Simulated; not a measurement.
A 4-atom cell of TaO2F (P4/mmm) from a materials database, relaxed with r2SCAN in a plane-wave code. Space group P4/mmm (No. 123), tetragonal; conventional cell a = 3.855 Å, c = 4.065 Å, 15.10 Å³ an atom. Ta is surrounded by 4 O at 1.93 Å and 2 F at 2.03 Å; O is surrounded by 2 Ta at 1.93 Å; F is surrounded by 2 Ta at 2.03 Å.

The axes x, y and z are those of this cell:
```
CELL_PARAMETERS angstrom
3.85519 0.00000 0.00000
0.00000 3.85519 0.00000
0.00000 0.00000 4.06487
ATOMIC_POSITIONS crystal
Ta 0.00000 0.00000 0.00000
O 0.00000 0.50000 0.00000
O 0.50000 0.00000 0.00000
F 0.00000 0.00000 0.50000
```

Unstrained: The PBE gap is indirect, 1.632 eV (A to Γ), below the direct gap of 2.577 eV at Γ. r2SCAN gives an indirect gap of 2.022 eV, from A to Γ; the least direct gap is 3.010 eV at Γ. HSE06 gives an indirect gap of 3.045 eV, from A to Γ; the least direct gap is 4.060 eV at Γ. Meshes: PBE 6×6×6, r2SCAN 6×6×6, HSE06 4×4×4. Strains are changes of length per length. After each strain the atoms were relaxed again with r2SCAN within the symmetry that the strain leaves, so tilts or polar shifts that break it weren't tested; points keep the names that they have in the unstrained zone. No spin polarisation and no zero-point or thermal motion.

Problem. Estimate what biaxial -5.69 % in x and y, z held does to the gap.

Solution. PBE: the gap goes from 1.632 to 2.041 eV (+0.409 eV); the edges go from A → Γ to (-1/2, -1/2, 0.469) → Γ. r2SCAN: the gap goes from 2.022 to 2.480 eV (+0.458 eV). HSE06: the gap goes from 3.045 to 3.549 eV (+0.504 eV); the edges go from A → Γ to (-1/2, -1/2, 0.469) → Γ. The r2SCAN energy rises by 244.8 meV an atom.

Problem. Apply uniaxial -5.86 % along x, other directions held. How far does the gap move, against the unstrained cell?

Solution. PBE: the gap goes from 1.632 to 1.832 eV (+0.200 eV). r2SCAN: the gap goes from 2.022 to 2.247 eV (+0.225 eV). HSE06: the gap goes from 3.045 to 3.289 eV (+0.244 eV). The r2SCAN energy rises by 121.2 meV an atom.

Spin-orbit coupling is left out, which matters wherever the heavy atoms make up the band edges.

The meshes of the hybrids are coarse, so their gaps aren't converged to the digits shown.

Run times: 12 timed runs behind this (inputs of 4 atoms) took 1.5 to 43 s of wall time each (median 6.2 s), on 2 to 4 threads of Arm Neoverse N1 or Intel Xeon 6975P-C (Granite Rapids). Of these: PBE band structure, 1.5 s on 2 threads; PBE single point (2 runs), 2.1 to 2.9 s each on 4 threads; PBE relaxation, 2.9 s on 2 threads; r2SCAN single point (3 runs), 2.3 to 7.4 s each on 2 to 4 threads; r2SCAN relaxation, 8.6 s on 2 threads; HSE06 single point (3 runs), 19 to 43 s each on 2 to 4 threads. Each time covers all that its run computed. The hosts were shared, and the program was a development build.
